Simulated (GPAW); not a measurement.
Runs of GPAW 26.7.0 on HfTe2. The structure is trigonal, space group P-3m1 (No. 164). Conventional cell: a = 3.992 Å, b = 3.992 Å, c = 7.032 Å, α = 90.00°, β = 90.00°, γ = 120.00°. Hf (site symmetry -3m) has 6 Te at 2.89 Å as nearest neighbours. Te (site symmetry 3m) is surrounded by 3 Hf at 2.89 Å. The cell is a database's computed one.

```tsv
task	level	potentials or basis	cell	optimizer	fmax	max steps	convergence	target pressure	gap on the mesh (eV)	pressure (GPa)	relaxed volume (Å³/atom)	largest force (eV/Å)
relaxation of cell and atoms	revPBE	the program's PAW data sets (release 1.2.1) made for this functional, pw	relaxed	BFGS	0.02 eV/Å	60	density=1e-05 forces=0.0001	-	none	0.0	(a)	0.01
relaxation of cell and atoms	revPBE+D4	the program's PAW data sets (release 1.2.1) made for this functional, pw	relaxed to 1 GPa	BFGS	0.01 eV/Å	40	density=1e-05 forces=0.0001	1 GPa	none	1.0	-	-
relaxation of cell and atoms	BLYP+D3(BJ)	PAW data sets generated in the run's folder for this functional, pw	relaxed	BFGS	0.02 eV/Å	40	density=1e-05 forces=0.0001	-	none	0.0	28.74	-
band structure	BLYP	PAW data sets generated in the run's folder for this functional, pw	as given	-	-	-	-	-	-	3.6	-	0.34
```

Alike in all rows: no spin polarisation; k mesh 8 × 8 × 4; cutoff (eV) 600; smearing fermi-dirac 0.05 eV.

Question: Fill in the values left out.

Answer: (a) 43.53.

Caveats: the real-space grid changes only in steps as the cell moves (some runs); the volume moved by over 15 % at a fixed basis, so the end points are rough (some runs); this functional lacks dispersion, which binds the layers, so the pressure and a relaxed spacing across them are unreliable, and here the layers came unbound (some runs); spin-orbit coupling is left out, which moves the levels of the heavy elements (some runs); this functional lacks dispersion, which binds the layers, so the pressure and a relaxed spacing across them are unreliable (some runs).

A k mesh can miss the band edges, and the runs leave out spin-orbit coupling on Hf, Te.

A gap of «none» marks a metal or a gap under the smearing width.

Wall-clock times with 3 atoms in the input: BLYP band structure, 2.8 min; BLYP+D3(BJ) cell relaxation, 6.5 min; revPBE cell relaxation, 11 min; revPBE+D4 cell relaxation, 18 min. They ran on one thread of Arm Neoverse V1. Each time covers all that its run computed. The hosts were shared with other jobs, which can slow a run.
